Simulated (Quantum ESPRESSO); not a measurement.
# SiO2 (R32) in Quantum ESPRESSO: further runs, part 2 of 2

Quantum ESPRESSO 7.5. Earlier steps stand in the parts before.

**3. Band structure, LDA**

pw.in reads:

```
&CONTROL
  calculation = 'scf'
  prefix = 'pwscf'
  outdir = './tmp'
  pseudo_dir = './pseudo'
  tprnfor = .true.
  tstress = .true.
  disk_io = 'low'
/
&SYSTEM
  ibrav = 0
  celldm(1) = 8
  nat = 9
  ntyp = 2
  ecutwfc = 45
  ecutrho = 360
  nbnd = 33
  occupations = 'smearing'
  smearing = 'fd'
  degauss = 0.00367493
/
&ELECTRONS
  conv_thr = 1.8d-09
  electron_maxstep = 120
  mixing_beta = 0.5
/
ATOMIC_SPECIES
Si    28.0850 si_lda_v1.uspp.F.UPF
O     15.9990 o_lda_v1.2.uspp.F.UPF
CELL_PARAMETERS alat
  0.9390928063389   0.5421854845382   0.6180686090334
 -0.9390928063389   0.5421854845382   0.6180686090334
  0.0000000000000  -1.0843709690763   0.6180686090334
ATOMIC_POSITIONS crystal
Si     0.2843290800    0.5000000000    0.7156709200
Si     0.5000000000    0.7156709200    0.2843290800
Si     0.7156709200    0.2843290800    0.5000000000
O      0.3335183350    0.6664816650    0.0000000000
O      0.6664816650    0.0000000000    0.3335183350
O      0.0000000000    0.3335183350    0.6664816650
O      0.6905117700    0.5000000000    0.3094882300
O      0.5000000000    0.3094882300    0.6905117700
O      0.3094882300    0.6905117700    0.5000000000
K_POINTS automatic
5 5 5 0 0 0
```

pp_density.in reads:

```
&INPUTPP
  prefix = 'pwscf'
  outdir = './tmp'
  filplot = 'density.dat'
  plot_num = 0
/
&PLOT
  nfile = 1
  filepp(1) = 'density.dat'
  iflag = 3
  output_format = 6
  fileout = 'density.cube'
/
```

pp_potential.in reads:

```
&INPUTPP
  prefix = 'pwscf'
  outdir = './tmp'
  filplot = 'potential.dat'
  plot_num = 11
/
&PLOT
  nfile = 1
  filepp(1) = 'potential.dat'
  iflag = 3
  output_format = 6
  fileout = 'potential.cube'
/
```

bands.in reads:

```
&CONTROL
  calculation = 'bands'
  prefix = 'pwscf'
  outdir = './tmp'
  pseudo_dir = './pseudo'
  disk_io = 'low'
  verbosity = 'high'
/
&SYSTEM
  ibrav = 0
  celldm(1) = 8
  nat = 9
  ntyp = 2
  ecutwfc = 45
  ecutrho = 360
  nbnd = 33
  occupations = 'smearing'
  smearing = 'fd'
  degauss = 0.00367493
/
&ELECTRONS
  conv_thr = 1d-08
  electron_maxstep = 120
  mixing_beta = 0.5
  diago_full_acc = .true.
  startingwfc = 'random'
/
ATOMIC_SPECIES
Si    28.0850 si_lda_v1.uspp.F.UPF
O     15.9990 o_lda_v1.2.uspp.F.UPF
CELL_PARAMETERS alat
  0.9390928063389   0.5421854845382   0.6180686090334
 -0.9390928063389   0.5421854845382   0.6180686090334
  0.0000000000000  -1.0843709690763   0.6180686090334
ATOMIC_POSITIONS crystal
Si     0.2843290800    0.5000000000    0.7156709200
Si     0.5000000000    0.7156709200    0.2843290800
Si     0.7156709200    0.2843290800    0.5000000000
O      0.3335183350    0.6664816650    0.0000000000
O      0.6664816650    0.0000000000    0.3335183350
O      0.0000000000    0.3335183350    0.6664816650
O      0.6905117700    0.5000000000    0.3094882300
O      0.5000000000    0.3094882300    0.6905117700
O      0.3094882300    0.6905117700    0.5000000000
K_POINTS crystal
60
 0.0000000000  0.0000000000  0.0000000000 1
 0.0552031661 -0.0697968339  0.0552031661 1
 0.1104063321 -0.1395936679  0.1104063321 1
 0.1656094982 -0.2093905018  0.1656094982 1
 0.2208126642 -0.2791873358  0.2208126642 1
 0.2760158303 -0.3489841697  0.2760158303 1
 0.3312189963 -0.4187810037  0.3312189963 1
 0.3864221624 -0.4885778376  0.3864221624 1
 0.4416253284 -0.5583746716  0.4416253284 1
 0.5000000000 -0.5000000000  0.5000000000 1
 0.4883250657 -0.4116749343  0.4883250657 1
 0.4766501314 -0.3233498686  0.4766501314 1
 0.4649751970 -0.2350248030  0.4649751970 1
 0.4533002627 -0.1466997373  0.4533002627 1
 0.4416253284 -0.0583746716  0.4416253284 1
 0.4299503941  0.0299503941  0.4299503941 1
 0.4182754598  0.1182754598  0.4182754598 1
 0.4066005255  0.2066005255  0.4066005255 1
 0.3949255911  0.2949255911  0.3949255911 1
 0.3832506568  0.3832506568  0.3832506568 1
 0.3406672505  0.3406672505  0.3406672505 1
 0.2980838442  0.2980838442  0.2980838442 1
 0.2555004379  0.2555004379  0.2555004379 1
 0.2129170316  0.2129170316  0.2129170316 1
 0.1703336253  0.1703336253  0.1703336253 1
 0.1277502189  0.1277502189  0.1277502189 1
 0.0851668126  0.0851668126  0.0851668126 1
 0.0425834063  0.0425834063  0.0425834063 1
 0.0000000000  0.0000000000  0.0000000000 1
 0.0625000000 -0.0625000000  0.0000000000 1
 0.1250000000 -0.1250000000  0.0000000000 1
 0.1875000000 -0.1875000000  0.0000000000 1
 0.2500000000 -0.2500000000  0.0000000000 1
 0.3125000000 -0.3125000000  0.0000000000 1
 0.3750000000 -0.3750000000  0.0000000000 1
 0.4375000000 -0.4375000000  0.0000000000 1
 0.5000000000 -0.5000000000  0.0000000000 1
 0.5116749343 -0.4883250657 -0.0883250657 1
 0.5233498686 -0.4766501314 -0.1766501314 1
 0.5350248030 -0.4649751970 -0.2649751970 1
 0.5466997373 -0.4533002627 -0.3533002627 1
 0.5583746716 -0.4416253284 -0.4416253284 1
 0.6167493432 -0.3832506568 -0.3832506568 1
 0.6000708656 -0.3285005630 -0.3285005630 1
 0.5833923880 -0.2737504692 -0.2737504692 1
 0.5667139104 -0.2190003753 -0.2190003753 1
 0.5500354328 -0.1642502815 -0.1642502815 1
 0.5333569552 -0.1095001877 -0.1095001877 1
 0.5166784776 -0.0547500938 -0.0547500938 1
 0.5000000000  0.0000000000  0.0000000000 1
 0.5000000000 -0.0500000000  0.0500000000 1
 0.5000000000 -0.1000000000  0.1000000000 1
 0.5000000000 -0.1500000000  0.1500000000 1
 0.5000000000 -0.2000000000  0.2000000000 1
 0.5000000000 -0.2500000000  0.2500000000 1
 0.5000000000 -0.3000000000  0.3000000000 1
 0.5000000000 -0.3500000000  0.3500000000 1
 0.5000000000 -0.4000000000  0.4000000000 1
 0.5000000000 -0.4500000000  0.4500000000 1
 0.5000000000 -0.5000000000  0.5000000000 1
```

Potentials or basis: GBRV 1.5 LDA.

The run is started by

```
OMP_NUM_THREADS=1 mpirun -n 2 pw.x -nk 2 -in pw.in > pw.out
OMP_NUM_THREADS=1 mpirun -n 1 pp.x -in pp_density.in > pp_density.out
OMP_NUM_THREADS=1 mpirun -n 1 pp.x -in pp_potential.in > pp_potential.out
OMP_NUM_THREADS=1 mpirun -n 2 pw.x -nk 2 -in bands.in > bands.out
```

pw.out:

```text
This program is part of the open-source Quantum ESPRESSO suite
     for quantum simulation of materials; please cite
[... 6 lines left out ...]
     using ibrav=0 with symmetry is DISCOURAGED, use correct ibrav instead

     K-points division:     npool     =       2
     Subspace diagonalization in iterative solution of the eigenvalue problem:
     a serial algorithm will be used

     G-vector sticks info
     --------------------
     sticks:   dense  smooth     PW     G-vecs:    dense   smooth      PW
     Sum        2835    1417    411               111479    39387    6131

     Using Slab Decomposition

     bravais-lattice index     =            0
     lattice parameter (alat)  =       8.0000  a.u.
     unit-cell volume          =     966.7503 (a.u.)^3
     number of atoms/cell      =            9
     number of atomic types    =            2
     number of electrons       =        48.00
     number of Kohn-Sham states=           33
     kinetic-energy cutoff     =      45.0000  Ry
     charge density cutoff     =     360.0000  Ry
     scf convergence threshold =      1.8E-09
     mixing beta               =       0.5000
     number of iterations used =            8  plain     mixing
     Exchange-correlation= SLA  PZ   NOGX NOGC
                           (   1   1   0   0   0   0   0)

     celldm(1)=   8.000000  celldm(2)=   0.000000  celldm(3)=   0.000000
     celldm(4)=   0.000000  celldm(5)=   0.000000  celldm(6)=   0.000000

     crystal axes: (cart. coord. in units of alat)
               a(1) = (   0.939093   0.542185   0.618069 )
               a(2) = (  -0.939093   0.542185   0.618069 )
               a(3) = (   0.000000  -1.084371   0.618069 )

     reciprocal axes: (cart. coord. in units 2 pi/alat)
               b(1) = (  0.532429  0.307398  0.539314 )
               b(2) = ( -0.532429  0.307398  0.539314 )
               b(3) = (  0.000000 -0.614796  0.539314 )

     PseudoPot. # 1 for Si read from file:
     si_lda_v1.uspp.F.UPF
     Pseudo is Ultrasoft + core correction, Zval =  4.0
     Generated by new atomic code, or converted to UPF format
     Using radial grid of  899 points,  6 beta functions with:
                l(1) =   0
                l(2) =   0
                l(3) =   1
                l(4) =   1
                l(5) =   2
                l(6) =   2
     Q(r) pseudized with  8 coefficients,  rinner =    0.900   0.900   0.900
                                                       0.900   0.900

     PseudoPot. # 2 for O  read from file:
     o_lda_v1.2.uspp.F.UPF
     Pseudo is Ultrasoft + core correction, Zval =  6.0
     Generated by new atomic code, or converted to UPF format
     Using radial grid of  737 points,  5 beta functions with:
                l(1) =   0
                l(2) =   0
                l(3) =   1
                l(4) =   1
                l(5) =   2
     Q(r) pseudized with  8 coefficients,  rinner =    0.900   0.900   0.900
                                                       0.900   0.900

     atomic species   valence    mass     pseudopotential
     Si                4.00    28.08500     Si( 1.00)
     O                 6.00    15.99900     O ( 1.00)

      6 Sym. Ops. (no inversion) found

   Cartesian axes

     site n.     atom                  positions (alat units)
         1        Si     tau(   1) = (  -0.2025350  -0.3508009   0.9271029  )
         2        Si     tau(   2) = (  -0.2025350   0.3508009   0.9271029  )
         3        Si     tau(   3) = (   0.4050700   0.0000000   0.9271029  )
         4        O      tau(   4) = (  -0.3126835   0.5421855   0.6180686  )
         5        O      tau(   5) = (   0.6258881  -0.0003009   0.6180686  )
         6        O      tau(   6) = (  -0.3132047  -0.5418846   0.6180686  )
         7        O      tau(   7) = (   0.1789082   0.3098781   0.9271029  )
         8        O      tau(   8) = (   0.1789082  -0.3098781   0.9271029  )
         9        O      tau(   9) = (  -0.3578165   0.0000000   0.9271029  )

     number of k points=    19  Fermi-Dirac smearing, width (Ry)=  0.0037
                       cart. coord. in units 2pi/alat
        k(    1) = (   0.0000000   0.0000000   0.0000000), wk =   0.0160000
        k(    2) = (   0.0000000  -0.1229592   0.1078629), wk =   0.0960000
        k(    3) = (   0.0000000  -0.2459183   0.2157258), wk =   0.0960000
        k(    4) = (  -0.1064857  -0.0614796   0.2157258), wk =   0.0960000
        k(    5) = (  -0.1064857  -0.1844387   0.3235887), wk =   0.1920000
        k(    6) = (  -0.1064857   0.3073979  -0.1078629), wk =   0.1920000
[... 11 lines left out ...]
        k(   18) = (  -0.0000000  -0.0000000   0.6471773), wk =   0.0320000
        k(   19) = (  -0.0000000   0.4918366   0.2157258), wk =   0.0960000

     Dense  grid:   111479 G-vectors     FFT dimensions: (  64,  64,  64)

     Smooth grid:    39387 G-vectors     FFT dimensions: (  45,  45,  45)

     Check: negative core charge=   -0.000001

     Initial potential from superposition of free atoms

     starting charge      47.9982, renormalised to      48.0000
     Starting wfcs are   36 randomized atomic wfcs

     Self-consistent Calculation

     iteration #  1     ecut=    45.00 Ry     beta= 0.50
     Davidson diagonalization with overlap
     ethr =  1.00E-02,  avg # of iterations =  3.6

     total energy              =    -222.88952289 Ry
     estimated scf accuracy    <       2.37495308 Ry

     iteration #  2     ecut=    45.00 Ry     beta= 0.50
     Davidson diagonalization with overlap
     ethr =  4.95E-03,  avg # of iterations =  2.0
[... 57 lines left out ...]
     total energy              =    -223.60505975 Ry
     estimated scf accuracy    <          2.7E-09 Ry

     iteration # 11     ecut=    45.00 Ry     beta= 0.50
     Davidson diagonalization with overlap
     ethr =  5.68E-12,  avg # of iterations =  2.7

     End of self-consistent calculation

          k = 0.0000 0.0000 0.0000 (  4895 PWs)   bands (ev):

   -19.1038 -17.4862 -17.4862 -17.0406 -16.8733 -16.8733  -8.3112  -8.3112
    -5.6859  -4.9788  -4.9788  -4.5819  -3.7248  -2.6283  -2.6283  -1.8517
    -1.7831  -1.7831  -1.7112  -0.8338  -0.8338  -0.3708  -0.3708  -0.0252
     5.5530   9.0487   9.1333   9.3123   9.3123  10.0474  10.0474  10.9045
    10.9046

          k = 0.0000-0.1230 0.1079 (  4932 PWs)   bands (ev):

   -19.0349 -17.7847 -17.2956 -17.0224 -16.9178 -16.8279  -8.6345  -7.7904
    -5.6797  -5.0928  -4.9292  -4.6442  -3.7049  -2.6818  -2.5350  -2.0437
    -1.7893  -1.7689  -1.6555  -0.8840  -0.8203  -0.6130  -0.2243  -0.1037
     5.9200   8.6990   9.0851   9.4379   9.5693   9.9951  10.3405  10.8217
    10.9034

          k = 0.0000-0.2459 0.2157 (  4930 PWs)   bands (ev):

   -18.8861 -18.0736 -17.2258 -16.9789 -16.9274 -16.8239  -8.7791  -7.2397
    -5.7303  -5.2260  -4.9101  -4.7638  -3.6778  -2.7375  -2.4265  -2.3154
    -1.7334  -1.7040  -1.6282  -1.0176  -0.8639  -0.7918  -0.2809  -0.0718
     6.8084   7.9874   8.7402   9.4716  10.0528  10.2627  10.7875  10.8842
    11.0095

          k =-0.1065-0.0615 0.2157 (  4945 PWs)   bands (ev):

   -18.9390 -18.0033 -17.2118 -16.9730 -16.9710 -16.8012  -8.8085  -7.3417
    -5.7996  -5.0856  -4.8511  -4.8001  -3.6985  -2.6774  -2.4481  -2.2322
    -1.8044  -1.7509  -1.5975  -0.9443  -0.8360  -0.7593  -0.2929  -0.0819
     6.3546   8.5608   9.0549   9.3929   9.7461  10.1576  10.4147  10.7557
    10.9586
[... 91 lines left out ...]
   -18.7678 -18.0791 -17.4635 -16.9770 -16.8712 -16.8219  -8.4733  -7.1330
    -5.8766  -5.2923  -4.9828  -4.7748  -3.6474  -2.7650  -2.4334  -2.3396
    -1.9461  -1.6159  -1.4832  -1.0039  -0.8920  -0.8422  -0.4190  -0.2673
     7.2693   8.2108   9.0954   9.3619   9.9601  10.2509  10.5380  11.0766
    11.3213

          k = 0.3195 0.1844-0.3236 (  4921 PWs)   bands (ev):

   -18.6102 -18.1675 -17.6024 -16.9784 -16.8427 -16.8286  -8.2450  -6.8630
    -6.1891  -5.3492  -4.9545  -4.8315  -3.6414  -2.8182  -2.4666  -2.3305
    -2.0231  -1.5915  -1.2846  -1.0611  -0.9687  -0.8907  -0.5347  -0.3642
     7.9727   8.2046   8.8943   9.6537   9.7271  10.2771  10.6709  11.1577
    11.6059

          k =-0.0000-0.0000 0.6472 (  4909 PWs)   bands (ev):

   -18.3285 -18.2957 -17.8203 -16.9873 -16.8499 -16.8011  -7.5655  -7.2692
    -6.2149  -5.4927  -5.0579  -4.7209  -3.7020  -2.8782  -2.5018  -2.3482
    -2.0192  -1.5713  -1.0530  -0.9887  -0.9864  -0.9705  -0.7707  -0.4724
     8.4420   8.7301   8.9570   9.6435   9.7395   9.8864  10.2143  11.5759
    11.6958

          k =-0.0000 0.4918 0.2157 (  4908 PWs)   bands (ev):

   -18.4528 -18.1047 -17.8847 -16.9798 -16.8399 -16.8204  -7.7820  -6.9537
    -6.3363  -5.4803  -4.9722  -4.7995  -3.6517  -2.8465  -2.4346  -2.3970
    -2.1102  -1.3809  -1.2524  -0.9966  -0.9726  -0.9217  -0.7387  -0.6016
     8.2203   8.6903   9.2890   9.4334   9.9570  10.1629  10.4298  11.0679
    11.7772

     the Fermi energy is     4.3070 ev

!    total energy              =    -223.60505975 Ry
     estimated scf accuracy    <          7.4E-10 Ry
     smearing contrib. (-TS)   =      -0.00000000 Ry
     internal energy E=F+TS    =    -223.60505975 Ry

     The total energy is F=E-TS. E is the sum of the following terms:
     one-electron contribution =    -170.62270984 Ry
     hartree contribution      =     106.65317032 Ry
     xc contribution           =     -57.19992460 Ry
     ewald contribution        =    -102.43559563 Ry

     convergence has been achieved in  11 iterations

     Forces acting on atoms (cartesian axes, Ry/au):

     atom    1 type  1   force =     0.00299921    0.00519478   -0.00000000
     atom    2 type  1   force =     0.00299921   -0.00519478    0.00000000
     atom    3 type  1   force =    -0.00599842   -0.00000000    0.00000000
     atom    4 type  2   force =     0.00175932   -0.00000000   -0.00000000
     atom    5 type  2   force =    -0.00087966   -0.00152361    0.00000000
     atom    6 type  2   force =    -0.00087966    0.00152361   -0.00000000
     atom    7 type  2   force =    -0.00082261   -0.00142480    0.00000000
     atom    8 type  2   force =    -0.00082261    0.00142480   -0.00000000
     atom    9 type  2   force =     0.00164522    0.00000000    0.00000000

     Total force =     0.011196     Total SCF correction =     0.000053

     Computing stress (Cartesian axis) and pressure

          total   stress  (Ry/bohr**3)                   (kbar)     P=      -12.08
  -0.00008298   0.00000000   0.00000000          -12.21        0.00        0.00
  -0.00000000  -0.00008298   0.00000000           -0.00      -12.21        0.00
  -0.00000000   0.00000000  -0.00008030           -0.00        0.00      -11.81

=------------------------------------------------------------------------------=
   JOB DONE.
=------------------------------------------------------------------------------=
```

It took 3.4 min on 2 MPI ranks of Arm Neoverse V1, shared host; peak memory 0.58 GiB.

Results:

```
Free energy             : -3042.3018 eV
Pressure                : -1.2 GPa
Largest force           : 0.154 eV/Å
Band gap on the k mesh  : 5.56 eV, indirect (least direct gap 5.58 eV)
Band gap along the path : 5.56 eV, indirect (least direct gap 5.58 eV)
```

Forces in eV/Å, atoms in the order of the input:
```
Si   0.077  0.134  0.000
Si   0.077 -0.134  0.000
Si  -0.154  0.000  0.000
O    0.045  0.000  0.000
O   -0.023 -0.039  0.000
O   -0.023  0.039  0.000
O   -0.021 -0.037  0.000
O   -0.021  0.037  0.000
O    0.042  0.000  0.000
```

Levels at the corners of the path, in eV from the valence-band top:
| point | band 20 | band 21 | band 22 | band 23 | band 24 | band 25 | band 26 | band 27 | band 28 | band 29 |
| --- | --- | --- | --- | --- | --- | --- | --- | --- | --- | --- |
| Γ | -0.83 | -0.83 | -0.36 | -0.36 | -0.02 | 5.56 | 9.06 | 9.14 | 9.32 | 9.32 |
| P | -1.00 | -0.98 | -0.93 | -0.91 | -0.61 | 8.51 | 8.94 | 8.99 | 9.65 | 9.81 |
| Z | -1.02 | -0.99 | -0.99 | -0.79 | -0.79 | 8.55 | 8.96 | 9.32 | 9.32 | 9.97 |
| Q | -0.99 | -0.99 | -0.94 | -0.73 | -0.40 | 8.43 | 8.68 | 8.90 | 9.58 | 9.76 |
| Γ | -0.83 | -0.83 | -0.36 | -0.36 | -0.02 | 5.56 | 9.06 | 9.14 | 9.32 | 9.32 |
| F | -1.04 | -0.98 | -0.81 | -0.46 | -0.17 | 7.85 | 8.43 | 8.69 | 9.02 | 9.54 |
| P1 | -1.00 | -0.98 | -0.93 | -0.91 | -0.61 | 8.51 | 8.94 | 8.99 | 9.65 | 9.81 |
| Q1 | -0.99 | -0.99 | -0.94 | -0.73 | -0.40 | 8.43 | 8.68 | 8.90 | 9.58 | 9.76 |
| L | -1.08 | -0.86 | -0.80 | -0.29 | -0.05 | 7.18 | 7.65 | 8.70 | 9.46 | 10.23 |
| Z | -1.02 | -0.99 | -0.99 | -0.79 | -0.79 | 8.55 | 8.96 | 9.32 | 9.32 | 9.97 |

Caveat: some levels on the path didn't converge. As with any semilocal functional, this LDA gap is likely too small.
